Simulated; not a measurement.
## GaSb: the effect of functional

The system is GaSb.

```
CELL_PARAMETERS angstrom
-2.77167 2.77167 1.60124
2.77167 -2.77167 1.60124
2.77167 2.77167 -1.60124
ATOMIC_POSITIONS crystal
Sb 0.00000 0.00000 0.00000
Ga 0.75000 0.25000 0.50000
```

Measurements of this composition are mostly on another form, of space group No. 216.

The cell isn't the ideal one: volume scaled by 1.02.

Alike in all runs:

| Item | Value |
| --- | --- |
| Program | unnamed code |
| Task | single point |
| Potentials or basis | all-electron LAPW, scalar-relativistic |
| Basis error allowed | 0.001 eV/atom |
| k mesh | 10 × 10 × 10 |
| Occupations | fermi-dirac, width 0.05 eV |
| Spin | no spin polarisation |

Problem. One run gave: pressure -3.8 GPa. Which functional did it use?
A. r2SCAN
B. PBEsol
C. LDA

Solution. B.

```csv
functional,cutoff,pressure (GPa)
LDA,225 eV (chosen from the basis error),-5.1
PBEsol,224 eV (chosen from the basis error),-3.8
r2SCAN,224 eV (chosen from the basis error),-2.5
```

Wall time of the runs with 2 atoms in the input: PBEsol single point, 47 s; LDA single point, 50 s; r2SCAN single point, 57 s. They ran on one thread of Arm Neoverse V1. Each time covers all that its run computed. The hosts were shared with other jobs. The program was a development build.
